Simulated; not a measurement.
# Debugging a calculation of Ti₂O

The input below was meant for crystalline Ti₂O, with PBEsol, plane waves and PAW.

```yaml
crystal:
  lattice:
    - [2.9193980238, 0.0, 0.0]
    - [-1.4596990119, 2.5282728524, 0.0]
    - [0.0, 0.0, 4.713]
  atoms:
    - { symbol: Ti, position: [1.4597, 0.8428, 1.3137] }
    - { symbol: Ti, position: [0.0, 1.6855, 3.3993] }
    - { symbol: O, position: [0.0, 0.0, 0.0] }
basis:
  ecutwfc: 420
kpoints:
  mp_grid: { grid: [12, 12, 4] }
hamiltonian:
  xc: pbesol
scf:
  occupations: { method: gaussian, width: 0.1 }
  max_iter: 97
output:
  forces: true
  stress: true
  eigenvalues: true
```

Command:

```bash
dft run input.yaml --threads 1 --pin off --max-ram 2560MiB --backend cpu --events-out ev --progress --plain --runs-dir out
```

From the log (HF is the Harris–Foulkes energy, dr2 the density residual in eV):

```text
Crystal: 3 atoms, lattice volume = 34.787 Å³
Basis set: ecut = 420 eV, 687 PW (Γ), exchange–correlation on 40×40×64 points (8 copies of the dense FFT grid, shifted against one another)
Bands: 19, of which v1, the nominal top of the filled ones, is band 15 counted from 1 (14 counted from 0)
Symmetry: 1 space group operations
Space group: P1 (ITA 1), of the structure as read, at distance tolerance 3.3e-5 Å
k-points: 292 of 576 (time reversal used)
PAW frozen core: Ti, regenerated for the run's functional, and the local potential with it (the file was generated under x = pbe(κ = 0.804, μ = 0.2195), c = pbe(β = 0.0667))
PAW frozen core: O, regenerated for the run's functional, and the local potential with it (the file was generated under x = pbe(κ = 0.804, μ = 0.2195), c = pbe(β = 0.0667))
Initial density: superposition of atomic densities, corrected by the library's trained network
SCF iter   1: HF=-9714.907536 eV  Δρ=5.63e0  dr2=5.07e3
SCF iter   2: HF=-5963.559133 eV  Δρ=2.29e0  dr2=7.98e2
SCF iter   3: HF=-5534.095538 eV  Δρ=7.83e-1  dr2=2.78e2
SCF iter   4: HF=-5483.177644 eV  Δρ=2.93e-1  dr2=1.99e1
   ...
SCF iter  10: HF=-5476.259515 eV  Δρ=1.43e-4  dr2=5.57e-6
SCF iter  11: HF=-5476.259517 eV  Δρ=3.78e-5  dr2=3.92e-7
SCF iter  12: F=-5476.259517 eV  HF=-5476.259517 eV  Δρ=9.16e-6  dr2=3.05e-8
SCF 1 converged in 12 iterations: F = -5476.259517 eV  dr2 = 3.05e-8
SCF converged after 12 iterations
Free energy (F): -5476.259517 eV
E sigma→0 (E₀):  -5476.255186 eV
Entropy (-TS):   -0.008663 eV (-2.888 meV/atom)
Fermi energy:    12.942911 eV
--- Forces (eV/Å), atoms counted from 1 ---
  atom   1  Ti   136.15291505    51.79861612   -57.17536802
  atom   2  Ti  -137.68081912   -51.76868933    55.91268523
  atom   3  O      1.52807174    -0.02975336     1.26251291
--- Stress (GPa, compression-positive) ---
      829.932527     262.241476    -265.138147
      262.241445     134.665813     -97.420291
     -265.138130     -97.420301      79.806488
  P = ⅓ Tr σ = 348.1349 GPa (3481.349 kbar)
```

Problem. The run finished without an error. What is wrong all the same?

Solution. The fault is Cartesian positions typed as fractional ones. The positions, taken modulo the cell, no longer form the crystal. The cure is fractional positions.

The change to the input (which also takes the mesh and iteration limit of the reference run):

```diff
 crystal:
   atoms:
-    - { symbol: Ti, position: [1.4597, 0.8428, 1.3137] }
-    - { symbol: Ti, position: [0.0, 1.6855, 3.3993] }
+    - { symbol: Ti, position: [0.6666666667, 0.3333333333, 0.27874] }
+    - { symbol: Ti, position: [0.3333333333, 0.6666666667, 0.72126] }
 kpoints:
-  mp_grid: { grid: [12, 12, 4] }
+  mp_grid: { grid: [18, 18, 10] }
 scf:
-  max_iter: 97
```

Result of the mended run: a largest force of 1.329 eV/Å, no gap. The faulty run's energy lay 11.82 eV per atom higher.

The mended run took 28 s on 1 thread of Intel(R) Xeon(R) Processor @ 2.50GHz (Skylake/Cascade Lake), with other jobs on the host, peak memory 0.47 GiB.